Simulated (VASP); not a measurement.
# HgSe (Fm-3m) in VASP: single point with LDA

Aim: the single point of HgSe with LDA.

Program: VASP 6.6.1. These are calculated values, not measurements. Logs are shortened: lines on timing, memory, paths and dates and some standing lists are left out, and cuts for length are marked.

## (1) The crystal as given

Symmetry: Fm-3m, No. 225, cubic system. The conventional cell has a = 5.809 Å, b = 5.809 Å, c = 5.809 Å, α = 90.00°, β = 90.00°, γ = 90.00°. Hg (site symmetry m-3m) is surrounded by 6 Se at 2.90 Å. Se (site symmetry m-3m) has 6 Hg at 2.90 Å as nearest neighbours.

Measurements of this composition are mostly on another form, of space group No. 216.

## (2) Single point, LDA

File INCAR:

```
PREC = Accurate
ENCUT = 520
EDIFF = 1E-7
ISMEAR = 0
SIGMA = 0.1
LREAL = F
LASPH = T
NELM = 80
ALGO = Normal
ISIF = 2
LWAVE = F
LCHARG = F
NBANDS = 16
```

File KPOINTS:

```
regular mesh
0
Gamma
  6 6 6
```

File POSCAR:

```
HgSe
1.0
    0.0000000000      2.9046120000      2.9046120000
    2.9046120000      0.0000000000      2.9046120000
    2.9046120000      2.9046120000      0.0000000000
Hg Se
1 1
Direct
    0.0000000000      0.0000000000      0.0000000000
    0.5000000000      0.5000000000      0.5000000000
```

Potentials or basis: VASP PAW LDA potentials, release 64 (Hg, Se).

Started as:

```bash
$ cat potpaw_LDA.64/Hg/POTCAR potpaw_LDA.64/Se/POTCAR > POTCAR
$ mpirun -np 1 vasp_std > vasp.out
```

OUTCAR:

```text
PREC = Accurate
   ENCUT = 520
   EDIFF = 1E-7
   ISMEAR = 0
   LREAL = F
   LASPH = T
   NELM = 80
   ISIF = 2

 ion  position               nearest neighbor table
   1  0.000  0.000  0.000-   2 2.90   2 2.90   2 2.90   2 2.90   2 2.90   2 2.90
   2  0.500  0.500  0.500-   1 2.90   1 2.90   1 2.90   1 2.90   1 2.90   1 2.90

  LATTYP: Found a face centered cubic cell.
 ALAT       =     5.8092240000

  Lattice vectors:

 A1 = (   0.0000000000,   2.9046120000,   2.9046120000)
 A2 = (   2.9046120000,   0.0000000000,   2.9046120000)
 A3 = (   2.9046120000,   2.9046120000,   0.0000000000)

Analysis of symmetry for initial positions (statically):
=====================================================================
 Subroutine PRICEL returns:
 Original cell was already a primitive cell.

 Routine SETGRP: Setting up the symmetry group for a
 face centered cubic supercell.

 Subroutine GETGRP returns: Found 48 space group operations
 (whereof 48 operations were pure point group operations)
 out of a pool of 48 trial point group operations.

The static configuration has the point symmetry O_h .

Analysis of symmetry for dynamics (positions and initial velocities):
=====================================================================
 Subroutine PRICEL returns:
 Original cell was already a primitive cell.

 Routine SETGRP: Setting up the symmetry group for a
 face centered cubic supercell.

 Subroutine GETGRP returns: Found 48 space group operations
 (whereof 48 operations were pure point group operations)
 out of a pool of 48 trial point group operations.

The dynamic configuration has the point symmetry O_h .

 Subroutine INISYM returns: Found 48 space group operations
 (whereof 48 operations are pure point group operations),
 and found     1 'primitive' translations

----------------------------------------------------------------------------------------

                                     Primitive cell

  volume of cell :      49.0111

  direct lattice vectors                    reciprocal lattice vectors
     0.000000000  2.904612000  2.904612000    -0.172140031  0.172140031  0.172140031
     2.904612000  0.000000000  2.904612000     0.172140031 -0.172140031  0.172140031
     2.904612000  2.904612000  0.000000000     0.172140031  0.172140031 -0.172140031

  length of vectors
     4.107741684  4.107741684  4.107741684     0.298155280  0.298155280  0.298155280

  position of ions in fractional coordinates (direct lattice)
     0.000000000  0.000000000  0.000000000
     0.500000000  0.500000000  0.500000000

  ion indices of the primitive-cell ions
   primitive index   ion index
                 1           1
                 2           2

----------------------------------------------------------------------------------------

 KPOINTS: regular mesh

Automatic generation of k-mesh.
 Grid dimensions read from file:
 generate k-points for:    6    6    6

 Generating k-lattice:

  Cartesian coordinates                     Fractional coordinates (reciprocal lattice)
    -0.028690005  0.028690005  0.028690005     0.166666667  0.000000000  0.000000000
     0.028690005 -0.028690005  0.028690005     0.000000000  0.166666667  0.000000000
     0.028690005  0.028690005 -0.028690005     0.000000000  0.000000000  0.166666667

  Length of vectors
     0.049692547  0.049692547  0.049692547

  Shift w.r.t. Gamma in fractional coordinates (k-lattice)
     0.000000000  0.000000000  0.000000000

 Subroutine IBZKPT returns following result:
 ===========================================

 Found     16 irreducible k-points:

 Following reciprocal coordinates:
            Coordinates               Weight
  0.000000  0.000000  0.000000      1.000000
  0.166667  0.000000  0.000000      8.000000
  0.333333  0.000000  0.000000      8.000000
  0.500000  0.000000  0.000000      4.000000
  0.166667  0.166667  0.000000      6.000000
  0.333333  0.166667  0.000000     24.000000
[... 8 lines left out ...]
 -0.333333  0.333333  0.166667     24.000000
 -0.333333  0.500000  0.166667     12.000000
   k-points           NKPTS =     16   k-points in BZ     NKDIM =     16   number of bands    NBANDS=     16
   number of dos      NEDOS =    301   number of ions     NIONS =      2
   total plane-waves  NPLWV =  32768
   dimension x,y,z NGX =    32 NGY =   32 NGZ =   32
   dimension x,y,z NGXF=    64 NGYF=   64 NGZF=   64
   ions per type =               1   1
   NGX,Y,Z   is equivalent  to a cutoff of  12.95, 12.95, 12.95 a.u.
   NGXF,Y,Z  is equivalent  to a cutoff of  25.90, 25.90, 25.90 a.u.
 SYSTEM =  unknown system
   PREC   = accura    normal or accurate (medium, high low for compatibility)
   ISTART =      0    job   : 0-new  1-cont  2-samecut
   ICHARG =      2    charge: 1-file 2-atom 10-const
   ISPIN  =      1    spin polarized calculation?
   LNONCOLLINEAR =      F non collinear calculations
   LSORBIT =      F    spin-orbit coupling
   LASPH  =      T    aspherical Exc in radial PAW
   ENCUT  =  520.0 eV  38.22 Ry    6.18 a.u.   7.64  7.64  7.64*2*pi/ulx,y,z
   NELM   =     80;   NELMIN=  2; NELMDL= -5     # of ELM steps
   EDIFF  = 0.1E-06   stopping-criterion for ELM
   LREAL  =      F    real-space projection
   EDIFFG = 0.1E-05   stopping-criterion for IOM
   NSW    =      0    number of steps for IOM
   IBRION =     -1    ionic relax: 0-MD 1-quasi-New 2-CG
   NFREE  =      0    steps in history (QN), initial steepest desc. (CG)
   ISIF   =      2    stress and relaxation
   ISYM   =      2    0-nonsym 1-usesym 2-fastsym
   POTIM  = 0.5000    time-step for ionic-motion
   TEBEG  =    0.0;   TEEND  =   0.0 temperature during run
   PSTRESS=    0.0 pullay stress
   NELECT =      18.0000    total number of electrons
   NUPDOWN=      -1.0000    fix difference up-down
   EMIN   =  10.00;   EMAX   =-10.00  energy-range for DOS
   EFERMI =   0.00;   METHOD = LEGACY
   ISMEAR =     0;   SIGMA  =   0.10  broadening in eV -4-tet -1-fermi 0-gaus
   EFERMI_NEDOS =   21; number of points for ismear=-14 and -15
   IALGO  =     38    algorithm
   IMIX   =      4    mixing-type and parameters
     AMIX     =   0.40;   BMIX     =  1.00
     AMIX_MAG =   1.60;   BMIX_MAG =  1.00
  volume/ion in A,a.u.               =      24.51       165.37
  Fermi-wavevector in a.u.,A,eV,Ry     =   1.172378  2.215473 18.700792  1.374469
  Thomas-Fermi vector in A             =   2.308807
   LORBIT       =      0    0 simple, 1 ext, 2 COOP (PROOUT), +10 PAW based schemes
   GGA     = CA    functional components
   LHFCALC =     F    Hartree Fock is set to
   AEXX    =    0.0000 exact exchange contribution
   IVDW    =     0    specifies the selected vdW correction
   LEPSILON=     F    determine dielectric tensor
   LRPA    =     F    only Hartree local field effects (RPA)
 non-spin polarized calculation
 Gauss-broadening in eV      SIGMA  =   0.10
  energy-cutoff  :      520.00
  volume of cell :       49.01
 maximum number of plane-waves:      1363
 NGX is ok and might be reduce to    32
   NGX = 15   NGY = 15   NGZ = 15

 number of electron      18.0000000 magnetization

 Free energy of the ion-electron system (eV)
  ---------------------------------------------------
  ext. energy  EPLUGINS =         0.00000000
  ---------------------------------------------------
  free energy    TOTEN  =        -5.26394075 eV

  energy without entropy =       -5.25505639  energy(sigma->0) =       -5.25949857

 E-fermi :   2.3748     XC(G=0): -10.3421

 val. band max:        2.3708185331   @ k =  -0.1667   0.1667   0.0000
 cond. band min:       2.4363514601   @ k =  -0.3333   0.1667   0.0000
 fundamental gap:      0.0655329270
 Fermi energy:         2.3748346673

 k-point     1 :       0.0000    0.0000    0.0000
  band No.  band energies     occupation
      1     -10.8987      2.00000
      2      -3.8558      2.00000
      3      -3.8558      2.00000
      4      -3.8231      2.00000
      5      -3.8231      2.00000
      6      -3.8231      2.00000
[... 8 lines left out ...]
     15      11.9294      0.00000
     16      11.9294      0.00000

 k-point     2 :       0.1667    0.0000    0.0000
  band No.  band energies     occupation
      1     -10.7035      2.00000
      2      -3.9792      2.00000
      3      -3.9792      2.00000
      4      -3.8807      2.00000
      5      -3.7669      2.00000
      6      -3.7669      2.00000
[... 8 lines left out ...]
     15      12.3513      0.00000
     16      12.3513      0.00000

 k-point     3 :       0.3333    0.0000    0.0000
  band No.  band energies     occupation
      1     -10.2489      2.00000
      2      -4.2089      2.00000
      3      -4.2089      2.00000
      4      -4.1978      2.00000
      5      -3.6438      2.00000
      6      -3.6438      2.00000
[... 8 lines left out ...]
     15      13.6202      0.00000
     16      13.6202      0.00000

 k-point     4 :       0.5000    0.0000    0.0000
  band No.  band energies     occupation
      1      -9.9746      2.00000
      2      -4.5371      2.00000
      3      -4.3142      2.00000
      4      -4.3142      2.00000
      5      -3.5800      2.00000
      6      -3.5800      2.00000
[... 8 lines left out ...]
     15      14.8637      0.00000
     16      14.8637      0.00000
[... 172 lines left out ...]
 k-point    14 :       0.5000    0.3333    0.1667
  band No.  band energies     occupation
      1     -10.0975      2.00000
      2      -4.1586      2.00000
      3      -4.0967      2.00000
      4      -3.9335      2.00000
      5      -3.6008      2.00000
      6      -3.5350      2.00000
[... 8 lines left out ...]
     15      15.4547      0.00000
     16      16.0889      0.00000

 k-point    15 :      -0.3333    0.3333    0.1667
  band No.  band energies     occupation
      1      -9.9774      2.00000
      2      -4.2190      2.00000
      3      -3.9639      2.00000
      4      -3.9174      2.00000
      5      -3.5401      2.00000
      6      -3.4679      2.00000
[... 8 lines left out ...]
     15      13.8849      0.00000
     16      16.4086      0.00000

 k-point    16 :      -0.3333    0.5000    0.1667
  band No.  band energies     occupation
      1     -10.0073      2.00000
      2      -4.0324      2.00000
      3      -3.9541      2.00000
      4      -3.7202      2.00000
      5      -3.4900      2.00000
      6      -3.2106      2.00000
[... 8 lines left out ...]
     15      15.1727      0.00000
     16      16.8827      0.00000

------------------------ aborting loop because EDIFF is reached ----------------------------------------

  FORCE on cell =-STRESS in cart. coord.  units (eV):
  Direction    XX          YY          ZZ          XY          YZ          ZX
  --------------------------------------------------------------------------------------
  -------------------------------------------------------------------------------------
  Total       -1.8869393     -1.8869393     -1.8869393      0.0000000     -0.0000000      0.0000000
  in kB      -61.6842284    -61.6842284    -61.6842284      0.0000000     -0.0000000      0.0000000
  external PRESSURE =     -61.6842284 kB  Pullay stress =       0.0000000 kB

 VOLUME and BASIS-vectors are now :
 -----------------------------------------------------------------------------
  energy-cutoff  :      520.00
  volume of cell :       49.01
      direct lattice vectors                 reciprocal lattice vectors
     0.000000000  2.904612000  2.904612000    -0.172140031  0.172140031  0.172140031
     2.904612000  0.000000000  2.904612000     0.172140031 -0.172140031  0.172140031
     2.904612000  2.904612000  0.000000000     0.172140031  0.172140031 -0.172140031

 POSITION                                       TOTAL-FORCE (eV/Angst)
 -----------------------------------------------------------------------------------
      0.00000      0.00000      0.00000         0.000000      0.000000      0.000000
      2.90461      2.90461      2.90461         0.000000      0.000000     -0.000000
 -----------------------------------------------------------------------------------
    total drift:                                0.000000     -0.000000     -0.000000

  FREE ENERGIE OF THE ION-ELECTRON SYSTEM (eV)
  ---------------------------------------------------
  free  energy   TOTEN  =        -5.2639407508 eV

  energy  without entropy=       -5.2550563891  energy(sigma->0) =       -5.25949857
```

It took 15 s on 1 thread of Intel Xeon Platinum 8488C (Sapphire Rapids), shared host; peak memory 0.16 GiB.

What came out:

| Property | Result |
| --- | --- |
| Free energy | -5.2639 eV |
| Pressure | -6.2 GPa |
| Band gap on the k mesh | none (metal or under the smearing width) |

Levels at points of the mesh, in eV from the Fermi level:
```tsv
k point	band 7	band 8	band 9	band 10	band 11	band 12
(0.00, 0.00, 0.00)	-1.49	-0.95	-0.95	-0.95	9.19	9.19
(0.50, 0.00, 0.00)	-5.00	0.19	0.19	2.78	4.29	5.13
(0.50, 0.50, 0.00)	-4.16	-2.27	-2.27	-2.12	6.15	9.07
```
